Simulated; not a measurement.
# CO2 with a defect (N on a C site): a single-point run

The task is a single point on CO2 with a defect (N on a C site) that gives the gradients at the nuclei.

Program: an electronic-structure code. Level of theory: DFT, PBE, plane-wave PAW, default files, scalar-relativistic. These are calculated values, not measurements.

## 1. The system as given

It takes space group P1 (No. 1, triclinic). Conventional cell: a = 6.735 Å, b = 6.735 Å, c = 11.622 Å, α = 100.44°, β = 100.44°, γ = 111.99°. N (site symmetry 1) has 2 O at 1.17 to 1.18 Å as nearest neighbours. C (site symmetry 1) is surrounded by 2 O at 1.17 to 1.18 Å. Only part of the 24 independent sites is listed.

The input asks for a charge of +1 e on the cell.

Coordinates:

```
N C O
1.0
     0.00000    3.76682    5.58326
    10.99467    0.00000    5.58326
    10.99467    3.76682    0.00000
N C O
1 7 16
Direct
  0.83790 0.26438 0.39938
  0.33790 0.76438 0.89938
  0.51438 0.08790 0.24834
  0.01438 0.58790 0.74834
  0.25166 0.35062 0.48562
  0.75166 0.85062 0.98562
  0.10062 0.00166 0.16210
  0.60062 0.50166 0.66210
  0.90546 0.14317 0.42225
  0.40546 0.64317 0.92226
  0.39317 0.15546 0.27912
  0.89317 0.65546 0.77912
  0.22088 0.32775 0.60683
  0.72088 0.82774 0.10683
  0.07774 0.97088 0.09454
  0.57774 0.47088 0.59454
  0.77065 0.38645 0.37610
  0.27065 0.88645 0.87610
  0.63645 0.02065 0.21680
  0.13645 0.52065 0.71680
  0.28320 0.37390 0.36355
  0.78320 0.87390 0.86355
  0.12390 0.03320 0.22935
  0.62390 0.53320 0.72935
```

## 2. The run

Input file input.yaml:

```yaml
crystal:
  lattice:
    - [0.0, 3.766817, 5.583264]
    - [10.994667, 0.0, 5.583264]
    - [10.994667, 3.766817, 0.0]
  atoms:
    - { symbol: "N", position: [0.8378995, 0.2643775, 0.3993825] }
    - { symbol: C, position: [0.3378995, 0.7643775, 0.8993825] }
    - { symbol: C, position: [0.5143775, 0.0878995, 0.2483405] }
    - { symbol: C, position: [0.0143775, 0.5878995, 0.7483405] }
    - { symbol: C, position: [0.2516595, 0.3506175, 0.4856225] }
    - { symbol: C, position: [0.7516595, 0.8506175, 0.9856225] }
    - { symbol: C, position: [0.1006175, 0.0016595, 0.1621005] }
    - { symbol: C, position: [0.6006175, 0.5016595, 0.6621005] }
    - { symbol: O, position: [0.905456, 0.143166, 0.422255] }
    - { symbol: O, position: [0.405456, 0.643166, 0.922255] }
    - { symbol: O, position: [0.393166, 0.155456, 0.279123] }
    - { symbol: O, position: [0.893166, 0.655456, 0.779123] }
    - { symbol: O, position: [0.220877, 0.327745, 0.606834] }
    - { symbol: O, position: [0.720877, 0.827745, 0.106834] }
    - { symbol: O, position: [0.077745, 0.970877, 0.094544] }
    - { symbol: O, position: [0.577745, 0.470877, 0.594544] }
    - { symbol: O, position: [0.770646, 0.386454, 0.376096] }
    - { symbol: O, position: [0.270646, 0.886454, 0.876096] }
    - { symbol: O, position: [0.636454, 0.020646, 0.216804] }
    - { symbol: O, position: [0.136454, 0.520646, 0.716804] }
    - { symbol: O, position: [0.283196, 0.373904, 0.363546] }
    - { symbol: O, position: [0.783196, 0.873904, 0.863546] }
    - { symbol: O, position: [0.123904, 0.033196, 0.229354] }
    - { symbol: O, position: [0.623904, 0.533196, 0.729354] }
total_charge: 1
kpoints:
  mp_grid: { grid: [3, 3, 3] }
scf:
  occupations: { method: fermi_dirac, width: 0.01 }
  max_iter: 100
hamiltonian:
  xc: pbe
  pseudopotentials: { kind: paw }
output:
  forces: true
  stress: true
  populations: true
  efg:
    quadrupole_moments_barn: { "N": 0.02044, O: -0.02558 }
    contact_densities: true
basis:
  ecutrho_ratio: 1
```

On the command line:

```
$ dft run input.yaml --threads 1 --pin off --max-ram 3072MiB --backend cpu --events-out ev --progress --plain --runs-dir out
```

Standard output:

```text
Warning: basis.ecutrho_ratio = 1 (ecutrho = 420 eV) is below the records' recommended 1680 eV
settings of this run that can trade accuracy for cost: basis.ecutrho_ratio < 4. Do not mix this run's numbers with those of runs without the same settings; the input reference describes each key
Warning: RAYON_NUM_THREADS=1 ignored (pool sized by the plan → 1); use --threads N
Engine: dft, aarch64-unknown-linux-gnu
Pseudopotentials: kind: paw
Pseudopotential: N, paw, valence charge 5, recommended cutoff 420 eV (normal), N.paw
Pseudopotential: C, paw, valence charge 4, recommended cutoff 420 eV (normal), C.paw
Pseudopotential: O, paw, valence charge 6, recommended cutoff 420 eV (normal), O.paw
Functional definition: PBE
  parameter kappa = 0.804
  parameter beta = 0.06672455060314922
  exchange = pbe_x(kappa = kappa, mu = beta*pi^2/3)
  correlation = pbe_c(beta = beta)
Crystal: 24 atoms, lattice volume = 462.461 Å³
Basis set: ecut = 420 eV, 9035 PW (Γ), exchange–correlation on 72×128×120 points (8 copies of the dense FFT grid, shifted against one another)
Bands: 88, of which v1, the nominal top of the filled ones, is band 64 counted from 1 (63 counted from 0)
Symmetry: 1 space group operations
Space group: P1 (ITA 1), of the structure as read, at distance tolerance 7.7e-5 Å
k-points: 14 of 27 (time reversal used)
Non-local potential: N, projectors of the file, l = 0: 2, l = 1: 2, l = 2: 1
Non-local potential: C, projectors of the file, l = 0: 2, l = 1: 2, l = 2: 1
Non-local potential: O, projectors of the file, l = 0: 2, l = 1: 2, l = 2: 1
PAW form: soft (Blöchl's): semilocal exchange-correlation on the pseudo side does not see the compensation charge
PAW one-centre angular grid: N, 110 points (default); XC on 64 Gauss nodes
PAW one-centre angular grid: C, 110 points (default); XC on 64 Gauss nodes
PAW one-centre angular grid: O, 110 points (default); XC on 64 Gauss nodes
Initial density: superposition of atomic densities (neutral atoms scaled as one to the charged cell's electrons: chi_scale 0, normalization atom), corrected by the library's trained network
Initial wavefunctions: pseudopotential atomic-orbital guess
Functional: x = pbe(κ = 0.804, μ = 0.2195149727645171), c = pbe(β = 0.06672455060314922)
SCF iter   1: F=—  HF=-11212.431607 eV  |F-HF|=—  |Δ(HF+E_count)|=         —  Δρ=2.13e-2  dr2=2.65e0  ethr=1.77e-3  ⟨swp⟩=6.0  Hψ=5073  notcnv=0  defer=61
preconditioner: auto → Resta (q_TF=auto, 2.202 Å⁻¹)  ε∞=2.6  [insulator: Δε(μ)=4.031 eV  Ē_g=15.255 eV  σ=0.010 eV  W_gap=1.00  n_scr=82 (ndim 8)  ℏωp=19.4 eV  f_vac=0.296  D(μ)=0.00/eV (n_scr^D=0)  ε∞_Penn≈2.6  vacuum switching on, ρ_ref=1.7e-2 e/Å³]
SCF iter   2: F=—  HF=-11211.566472 eV  |F-HF|=—  |Δ(HF+E_count)|=   8.65e-1  Δρ=9.60e-3  dr2=5.35e-1  ethr=1.77e-3  ⟨swp⟩=3.0  Hψ=2413  notcnv=0  defer=277
SCF iter   3: F=—  HF=-11211.404402 eV  |F-HF|=—  |Δ(HF+E_count)|=   1.62e-1  Δρ=4.58e-3  dr2=1.67e-1  ethr=4.18e-4  ⟨swp⟩=3.0  Hψ=2381  notcnv=0  defer=279
SCF iter   4: F=—  HF=-11211.361712 eV  |F-HF|=—  |Δ(HF+E_count)|=   4.27e-2  Δρ=4.51e-3  dr2=1.13e-1  ethr=1.31e-4  ⟨swp⟩=3.0  Hψ=2438  notcnv=0  defer=279
SCF iter   5: F=—  HF=-11211.350753 eV  |F-HF|=—  |Δ(HF+E_count)|=   1.10e-2  Δρ=2.04e-3  dr2=1.79e-2  ethr=8.81e-5  ⟨swp⟩=3.9  Hψ=2568  notcnv=0  defer=213
SCF iter   6: F=—  HF=-11211.352870 eV  |F-HF|=—  |Δ(HF+E_count)|=   2.12e-3  Δρ=9.59e-4  dr2=3.29e-3  ethr=1.40e-5  ⟨swp⟩=3.0  Hψ=2091  notcnv=0  defer=213
SCF iter   7: F=—  HF=-11211.353801 eV  |F-HF|=—  |Δ(HF+E_count)|=   9.31e-4  Δρ=2.54e-4  dr2=2.19e-4  ethr=2.57e-6  ⟨swp⟩=2.1  Hψ=1773  notcnv=0  defer=213
SCF iter   8: F=—  HF=-11211.354093 eV  |F-HF|=—  |Δ(HF+E_count)|=   2.92e-4  Δρ=1.23e-4  dr2=2.85e-5  ethr=1.71e-7  ⟨swp⟩=2.0  Hψ=1974  notcnv=0  defer=213
SCF iter   9: F=—  HF=-11211.350843 eV  |F-HF|=—  |Δ(HF+E_count)|=   3.25e-3  Δρ=9.25e-5  dr2=1.90e-5  ethr=2.23e-8  ⟨swp⟩=3.0  Hψ=2900  notcnv=0  defer=213
SCF iter  10: F=—  HF=-11211.350854 eV  |F-HF|=—  |Δ(HF+E_count)|=   1.15e-5  Δρ=5.02e-5  dr2=3.58e-6  ethr=1.48e-8  ⟨swp⟩=2.3  Hψ=1685  notcnv=0  defer=213
SCF iter  11: F=—  HF=-11211.350862 eV  |F-HF|=—  |Δ(HF+E_count)|=   7.64e-6  Δρ=2.82e-5  dr2=2.62e-6  ethr=2.79e-9  ⟨swp⟩=2.1  Hψ=1919  notcnv=0  defer=213
SCF iter  12: F=—  HF=-11211.350862 eV  |F-HF|=—  |Δ(HF+E_count)|=   6.38e-7  Δρ=1.41e-5  dr2=7.58e-7  ethr=2.05e-9  ⟨swp⟩=2.1  Hψ=1807  notcnv=0  defer=213
SCF iter  13: F=-11211.350862 eV  HF=-11211.350862 eV  |F-HF|=1.62e-8  |Δ(HF+E_count)|=   9.29e-8  Δρ=3.30e-6  dr2=2.67e-8  ethr=7.81e-11  ⟨swp⟩=13.7  Hψ=7617  notcnv=0
SCF 1 converged in 13 iterations: F = -11211.350862 eV  dr2 = 2.67e-8
SCF converged after 13 iterations
Free energy (F): -11211.350862 eV
Harris-Foulkes:  -11211.350862 eV  (|F-HF|=1.62e-8)
Internal energy: -11211.350862 eV  (E = F + TS)
E sigma→0 (E₀):  -11211.350862 eV
Fermi energy:    -2.874671 eV
--- Per-component energies (eV) ---
  E_band       = -1440.237278
  E_kinetic    = 3487.289554
  E_local      = -11242.567900  (includes V_loc(G=0)·N_el)
  E_nonlocal   = 1023.009607
  E_hartree    = 3932.716140
  E_xc         = -1531.334877
  E_vxc        = -1936.686920  (∫ρ·V_xc dr)
  E_paw        = -3352.202767  (= ΣΔE_a)
  E_vpaw       = -638.859608  (= ΣTr[D̂ρ^β])
  E_aug_tail   = 2.139916  (compensation charges beyond the density's cutoff)
  E_ewald      = -3530.400534
  E_smearing   = -0.000000  (= −TS)
  E_closure    = 0.000000  (closes the sum)
  E_deformation_potential = 5.515349  (in the stress; not in F)
  Σ components = -11211.350862   (vs F -11211.350862, Δ=0.00e0)
--- Forces (eV/Å), atoms counted from 1 ---
  atom   1  N     -0.08088639     0.01864758    -0.07104143
  atom   2  C     -0.14762376    -0.00453433     0.00833584
  atom   3  C     -0.76737845     0.18842212     0.14140463
  atom   4  C     -0.84645554     0.27412714     0.20378391
  atom   5  C      1.09262942     0.27646673    -0.18806413
  atom   6  C      0.94392482     0.05847429     0.07087390
  atom   7  C     -0.14340593    -0.02313368    -0.01689476
  atom   8  C      0.23582701     0.13552567     0.11834766
  atom   9  O      4.27173502    -1.36510508     1.21300111
  atom  10  O      0.67934259    -0.12766858     0.17373908
  atom  11  O     -0.26968362     0.10534873     0.11558710
  atom  12  O     -0.20534385     0.07328246     0.15816190
  atom  13  O     -1.06566263    -0.30237232     0.29744010
  atom  14  O     -1.08606306    -0.19774069     0.14437317
  atom  15  O      0.75038928     0.24104194     0.23273723
  atom  16  O      0.49582073     0.16277033     0.18378164
  atom  17  O     -4.29763577     1.38173537    -1.27319818
  atom  18  O     -0.60785401     0.08595410    -0.19498424
  atom  19  O      1.07089479    -0.29289195    -0.30910223
  atom  20  O      1.08196224    -0.30658945    -0.35239170
  atom  21  O      0.14507607     0.05156034    -0.08256881
  atom  22  O      0.21160055    -0.00536593    -0.02783593
  atom  23  O     -0.59128926    -0.17874430    -0.24289715
  atom  24  O     -0.85483122    -0.25063091    -0.29473012
  max |Σ_I F_I| component: 1.51e-2 eV/Å
--- Stress (GPa, compression-positive) ---
       -7.219194       0.829562      -0.678494
        0.829563      -0.708107       0.205613
       -0.678495       0.205614      -1.080094
  P = ⅓ Tr σ = -3.0025 GPa (-30.025 kbar)
--- PAW observables at the nuclei: V_zz in 10²¹ V/m², potentials from the cell's mean, atoms counted from 1 ---
  atom   1  N  V_zz =    +1.801424   η = 0.1641   by run symmetry: allowed   C_q = +0.8903 MHz
            electrostatic potential = -494.363420 V   contact ρ = 1413.863904 e/Å³
  atom   2  C  V_zz =    -2.593715   η = 0.0981   by run symmetry: allowed
            electrostatic potential = -402.884810 V   contact ρ = 869.121106 e/Å³
  atom   3  C  V_zz =    -2.604416   η = 0.0294   by run symmetry: allowed
            electrostatic potential = -403.612592 V   contact ρ = 869.061130 e/Å³
  atom   4  C  V_zz =    -2.616246   η = 0.0495   by run symmetry: allowed
            electrostatic potential = -403.602863 V   contact ρ = 869.073554 e/Å³
  atom   5  C  V_zz =    -2.578239   η = 0.0715   by run symmetry: allowed
            electrostatic potential = -402.968479 V   contact ρ = 869.106232 e/Å³
  atom   6  C  V_zz =    -2.568581   η = 0.0343   by run symmetry: allowed
            electrostatic potential = -402.773973 V   contact ρ = 869.083176 e/Å³
  atom   7  C  V_zz =    -2.606573   η = 0.0461   by run symmetry: allowed
            electrostatic potential = -403.803339 V   contact ρ = 869.047012 e/Å³
  atom   8  C  V_zz =    -2.604662   η = 0.0450   by run symmetry: allowed
            electrostatic potential = -403.801395 V   contact ρ = 869.045285 e/Å³
  atom   9  O  V_zz =   +13.067565   η = 0.0212   by run symmetry: allowed   C_q = -8.0826 MHz
            electrostatic potential = -606.325847 V   contact ρ = 2164.831351 e/Å³
  atom  10  O  V_zz =    +6.226041   η = 0.1422   by run symmetry: allowed   C_q = -3.8509 MHz
            electrostatic potential = -612.660552 V   contact ρ = 2158.732573 e/Å³
  atom  11  O  V_zz =    +6.769651   η = 0.0255   by run symmetry: allowed   C_q = -4.1872 MHz
            electrostatic potential = -613.333489 V   contact ρ = 2157.854740 e/Å³
  atom  12  O  V_zz =    +6.667792   η = 0.0916   by run symmetry: allowed   C_q = -4.1242 MHz
            electrostatic potential = -613.318116 V   contact ρ = 2157.926296 e/Å³
  atom  13  O  V_zz =    +6.044747   η = 0.1175   by run symmetry: allowed   C_q = -3.7388 MHz
            electrostatic potential = -612.833034 V   contact ρ = 2159.081597 e/Å³
  atom  14  O  V_zz =    +6.000798   η = 0.1139   by run symmetry: allowed   C_q = -3.7116 MHz
            electrostatic potential = -612.636282 V   contact ρ = 2159.107939 e/Å³
  atom  15  O  V_zz =    +6.463410   η = 0.0192   by run symmetry: allowed   C_q = -3.9978 MHz
            electrostatic potential = -613.641985 V   contact ρ = 2158.350816 e/Å³
  atom  16  O  V_zz =    +6.712497   η = 0.0114   by run symmetry: allowed   C_q = -4.1518 MHz
            electrostatic potential = -613.584280 V   contact ρ = 2157.974105 e/Å³
  atom  17  O  V_zz =   +13.923094   η = 0.0213   by run symmetry: allowed   C_q = -8.6117 MHz
            electrostatic potential = -606.382139 V   contact ρ = 2164.284104 e/Å³
  atom  18  O  V_zz =    +6.772562   η = 0.1251   by run symmetry: allowed   C_q = -4.1890 MHz
            electrostatic potential = -612.568825 V   contact ρ = 2158.207349 e/Å³
  atom  19  O  V_zz =    +6.714122   η = 0.0214   by run symmetry: allowed   C_q = -4.1528 MHz
            electrostatic potential = -613.446999 V   contact ρ = 2158.343518 e/Å³
  atom  20  O  V_zz =    +6.686819   η = 0.0607   by run symmetry: allowed   C_q = -4.1359 MHz
            electrostatic potential = -613.437666 V   contact ρ = 2158.368975 e/Å³
  atom  21  O  V_zz =    +6.951489   η = 0.1613   by run symmetry: allowed   C_q = -4.2996 MHz
            electrostatic potential = -612.546096 V   contact ρ = 2157.748777 e/Å³
  atom  22  O  V_zz =    +7.181135   η = 0.0964   by run symmetry: allowed   C_q = -4.4417 MHz
            electrostatic potential = -612.376155 V   contact ρ = 2157.548451 e/Å³
  atom  23  O  V_zz =    +7.102477   η = 0.0099   by run symmetry: allowed   C_q = -4.3930 MHz
            electrostatic potential = -613.536357 V   contact ρ = 2157.682546 e/Å³
  atom  24  O  V_zz =    +6.885312   η = 0.0134   by run symmetry: allowed   C_q = -4.2587 MHz
            electrostatic potential = -613.596114 V   contact ρ = 2158.047394 e/Å³
--- Band table (eV; the first three rows and the last of 14) ---
  k-point 0: bands = ["-32.0492", "-29.4483", "-24.1181", "-24.0225", "-23.9324", "-23.2468", "-23.1994", "-23.0811", "-23.0080", "-23.0014", "-22.9769", "-22.9014", "-22.2085", "-22.1941", "-22.0025", "-21.9965", "-15.5725", "-13.8302", "-13.8051", "-13.4715", "-9.1047", "-9.0436", "-9.0010", "-8.9316", "-8.8646", "-8.2207", "-8.2085", "-8.0865", "-8.0477", "-8.0187", "-7.9514", "-7.8910", "-7.7430", "-7.6640", "-7.5907", "-7.5529", "-7.4792", "-7.3187", "-7.2677", "-7.1990", "-7.1848", "-6.9968", "-6.9492", "-6.8099", "-6.7685", "-6.7103", "-6.6354", "-6.4792", "-6.4688", "-6.3955", "-4.3383", "-4.2955", "-4.2212", "-4.1117", "-4.0749", "-4.0250", "-3.5000", "-3.4236", "-3.4087", "-3.3368", "-3.2480", "-3.1491", "-3.1249", "-3.0847", "-2.6487", "-2.6146", "0.3823", "2.9739", "3.7938", "4.0228", "4.0697", "4.1794", "4.2839", "4.4220", "4.4834", "4.7981", "4.8202", "4.8914", "4.9199", "5.0330", "5.3144", "5.4006", "5.4953", "5.5871", "5.8208", "6.0762", "6.6399", "6.7531"]
[... 3 lines left out ...]
--- Löwdin populations: 24 sites ---
  site symbol       q [e]
     0      N      4.1022
     1      C      3.2544
     2      C      3.2262
     3      C      3.2273
     4      C      3.2496
     5      C      3.2418
     6      C      3.2213
     7      C      3.2210
     8      O      5.8006
     9      O      6.2321
    10      O      6.2809
    11      O      6.2799
    12      O      6.2017
    13      O      6.2013
    14      O      6.2451
    15      O      6.2670
    16      O      5.8537
    17      O      6.2806
    18      O      6.2578
    19      O      6.2555
    20      O      6.3158
    21      O      6.3188
    22      O      6.2989
    23      O      6.2775
  spilling = 0.014759 (of n_electrons = 128.000000)
settings of this run that can trade accuracy for cost: basis.ecutrho_ratio < 4. Do not mix this run's numbers with those of runs without the same settings; the input reference describes each key
```

Run time: 2.3 min. Hardware: 1 thread of Arm Neoverse V1, shared host; peak memory 0.75 GiB.

## 3. Can this be trusted?

The run converged and reported no error, with warnings (cutoff below recommended). It gives a largest force of 4.7 eV/Å, which is large; a structure far from rest gives such values too, whatever the setting.

Look at the input: basis.ecutrho_ratio is 1. The grid or cutoff for the density and potential is too coarse for the wavefunction basis: a density holds Fourier components up to twice the waves' wavevector.

To check: delete basis.ecutrho_ratio (the default then holds).

## 4. Second run, to compare

Other changes include scf.max_iter.

Changes to input.yaml since step 2:

```diff
@@ -35,3 +35,2 @@
   occupations: { method: fermi_dirac, width: 0.01 }
-  max_iter: 100
 hamiltonian:
@@ -46,3 +45 @@
     contact_densities: true
-basis:
-  ecutrho_ratio: 1
```

On the command line:

```
$ dft run input.yaml --threads 1 --pin off --max-ram 3072MiB --backend cpu --events-out ev --progress --plain --runs-dir out
```

The main lines of its log:

```text
[...]
Basis set: ecut = 420 eV, 9035 PW (Γ), exchange–correlation on 96×180×160 points (8 copies of the dense FFT grid, shifted against one another)
[...]
k-points: 14 of 27 (time reversal used)
[...]
SCF iter   1: F=—  HF=-11207.190459 eV  |F-HF|=—  |Δ(HF+E_count)|=         —  Δρ=1.84e-2  dr2=2.26e0  ethr=1.77e-3  ⟨swp⟩=6.2  Hψ=5091  notcnv=0  defer=61
preconditioner: auto → Resta (q_TF=auto, 2.202 Å⁻¹)  ε∞=2.6  [insulator: Δε(μ)=4.066 eV  Ē_g=15.336 eV  σ=0.010 eV  W_gap=1.00  n_scr=82 (ndim 8)  ℏωp=19.4 eV  f_vac=0.338  D(μ)=0.00/eV (n_scr^D=0)  ε∞_Penn≈2.6]
SCF iter   2: F=—  HF=-11206.488450 eV  |F-HF|=—  |Δ(HF+E_count)|=   7.02e-1  Δρ=8.12e-3  dr2=5.77e-1  ethr=1.76e-3  ⟨swp⟩=3.0  Hψ=2392  notcnv=0  defer=278
[...]
SCF iter  12: F=—  HF=-11206.168925 eV  |F-HF|=—  |Δ(HF+E_count)|=   5.64e-7  Δρ=8.17e-6  dr2=2.75e-7  ethr=1.31e-9  ⟨swp⟩=2.0  Hψ=1750  notcnv=0  defer=280
SCF iter  13: F=-11206.168925 eV  HF=-11206.168925 eV  |F-HF|=3.85e-8  |Δ(HF+E_count)|=   3.14e-8  Δρ=3.10e-6  dr2=5.17e-8  ethr=7.81e-11  ⟨swp⟩=14.1  Hψ=7081  notcnv=0
[...]
SCF converged after 13 iterations
Free energy (F): -11206.168925 eV
[...]
E sigma→0 (E₀):  -11206.168925 eV
Fermi energy:    -2.802125 eV
[...]
  P = ⅓ Tr σ = -1.8531 GPa (-18.531 kbar)
[...]
```

Wall time 2.2 min (1 thread of Arm Neoverse V1, shared host); peak memory 0.9 GiB.

Like atoms gathered into sites: 11 of 23, those nearest the defect, the farthest of each element and the two largest gradients.

| site | atoms | distance from the defect (Å) | V_zz (10²¹ V/m²) | η | C_Q (MHz) |
| --- | --- | --- | --- | --- | --- |
| N | 1 | 0.00 | 1.24 | 0.20 | 0.612 (¹⁴N) |
| O9 | 9 | 1.17 | 14.78 | 0.02 | -9.14 (¹⁷O) |
| O17 | 17 | 1.18 | 15.88 | 0.02 | -9.82 (¹⁷O) |
| O22 | 22 | 3.04 | 7.82 | 0.12 | -4.83 (¹⁷O) |
| O21 | 21 | 3.43 | 7.59 | 0.14 | -4.69 (¹⁷O) |
| O10 | 10 | 3.61 | 6.61 | 0.19 | -4.09 (¹⁷O) |
| O18 | 18 | 3.61 | 7.36 | 0.15 | -4.55 (¹⁷O) |
| C2 | 2 | 3.77 | -2.90 | 0.06 | – |
| C5 | 5 | 3.86 | -2.88 | 0.05 | – |
| C7 | 7, 8 | 5.50 | -2.90 | 0.01 | – |
| O20 | 20 | 5.79 | 7.28 | 0.04 | -4.50 (¹⁷O) |

V_zz is the principal component of the electric field gradient with the largest magnitude, η = (V_xx − V_yy)/V_zz and C_Q = eQV_zz/h. Quadrupole moments are those of Pyykkö's year-2017 table. A dash under C_Q marks elements without a common quadrupolar isotope.

| run | ending | energy change | pressure (GPa) | gap (eV) | force (eV/Å) | cycles | time |
| --- | --- | --- | --- | --- | --- | --- | --- |
| first try | converged | -215.9 meV/atom | -3.0 | 0.44 | 4.69 | 13 | 2.3 min |
| second try | converged | 0 | -1.9 | 0.42 | 4.30 | 13 | 2.2 min |

## 5. Summary of results

| quantity | value |
| --- | --- |
| first try | converged, 13 SCF cycles |
| fault in the input | density grid too coarse |
| second try | converged, 13 SCF cycles |
| energy (zero set by the potentials) | -11206.1689 eV |
| pressure | -1.85 GPa |
| gap on the mesh | 0.42 eV |
| largest force | 4.297 eV/Å |
| largest V_zz in size | 15.88 × 10²¹ V/m² at O17 |

In words: Both runs converge, but the first lies -215.9 meV/atom from the second; on mending, the pressure goes from -3.0 to -1.9 GPa, the largest force goes from 4.69 to 4.30 eV/Å. The second, on usual settings, is the one to trust of the two, though its own convergence isn't tested here. The largest force in the second run is 4.297 eV/Å, so the atoms are not at their relaxed places.

These are semilocal Kohn-Sham gaps, which aren't the measured quantity. Such gaps usually fall short of the measured ones.
